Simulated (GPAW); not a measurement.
Runs of GPAW 26.7.0 on Te2Mo. Symmetry: P6_3/mmc, No. 194, hexagonal system. The conventional cell has a = 3.518 Å, b = 3.518 Å, c = 13.974 Å, α = 90.00°, β = 90.00°, γ = 120.00°. Te (site symmetry 3m) is surrounded by 3 Mo at 2.72 Å. Around Mo (site symmetry -6m2) lie 6 Te at 2.72 Å. 

| task | level | potentials or basis | spin | U | cell | k mesh | optimizer | fmax | max steps | band path | band points | mesh quality | gap on the mesh (eV) | pressure (GPa) | relaxed volume (Å³/atom) | largest force (eV/Å) |
| --- | --- | --- | --- | --- | --- | --- | --- | --- | --- | --- | --- | --- | --- | --- | --- | --- |
| relaxation of cell and atoms | WC | PAW data sets generated in the run's folder for this functional, pw | off | - | relaxed | 5 × 5 × 2 | FIRE | 0.02 eV/Å | 40 | - | - | coarse | (c) | 0.0 | 24.56 | 0.01 |
| band structure | revPBE | the program's PAW data sets (release 1.2.1) made for this functional, pw | SOC, no magnetisation | - | as given | 5 × 5 × 2 | - | - | - | GMKGALHA,LM,KH | 60 | coarse | 0.71 | (b) | - | 0.18 |
| phonons | vdW-DF2 | GPAW PAW data sets (gpaw-data 1.2.1), pw | off | - | atoms relaxed | 6 × 6 × 2 | - | - | - | - | - | not flagged | (d) | - | - | - |
| relaxation of cell and atoms | RPBE | the program's PAW data sets (release 1.2.1) made for this functional, pw | off | - | relaxed to 2 GPa | 5 × 5 × 2 | LBFGS | 0.05 eV/Å | 100 | - | - | coarse | 0.87 | 2.1 | - | 0.02 |
| band structure | BEEF-vdW | GPAW PAW data sets (gpaw-data 1.2.1), pw | SOC, no magnetisation | - | as given | 5 × 5 × 2 | - | - | - | GMKGALHA,LM,KH | 80 | coarse | 0.70 | - | - | 0.30 |
| relaxation of cell and atoms | BLYP+D3(BJ) | PAW data sets generated in the run's folder for this functional, pw | off | - | relaxed | 5 × 5 × 2 | FIRE | 0.02 eV/Å | 40 | - | - | coarse | 0.50 | 0.0 | (a) | 0.01 |

Alike in all rows: cutoff (eV) 600; smearing fermi-dirac 0.05 eV.

Problem. Estimate the missing entries.

Solution. (a) 24.15; (b) 3.8; (c) 0.67; (d) 0.74.

Caveats: spin-orbit coupling is left out, which moves the levels of the heavy elements (some runs); the real-space grid changes only in steps as the cell moves (some runs); an odd mesh through Γ misses points on the zone boundary, where band edges often lie (some runs); this functional lacks dispersion, which binds the layers, so the pressure and a relaxed spacing across them are unreliable (some runs); spin-orbit coupling was added after a scalar SCF, so levels and gaps hold it while energy, forces, pressure and moments don't (some runs); this program's spin-orbit splittings come out too wide for heavy elements (some runs); the PAW data sets were made with another functional, which shifts forces and pressure a little (some runs).

A k mesh can miss the band edges, and rows without SOC leave out spin-orbit coupling on Mo, Te.

Wall time of the runs: revPBE band structure (6 atoms), 4.3 min; BEEF-vdW band structure (6 atoms), 5.9 min; BLYP+D3(BJ) cell relaxation (6 atoms), 13 min; vdW-DF2 phonon run, 13 min; RPBE cell relaxation (6 atoms), 14 min; WC cell relaxation (6 atoms), 14 min. They ran on one thread of Arm Neoverse V1 or Intel Xeon Platinum 8259CL (Skylake/Cascade Lake). This isn't a like-for-like benchmark. The hosts were shared, so the times are rough.
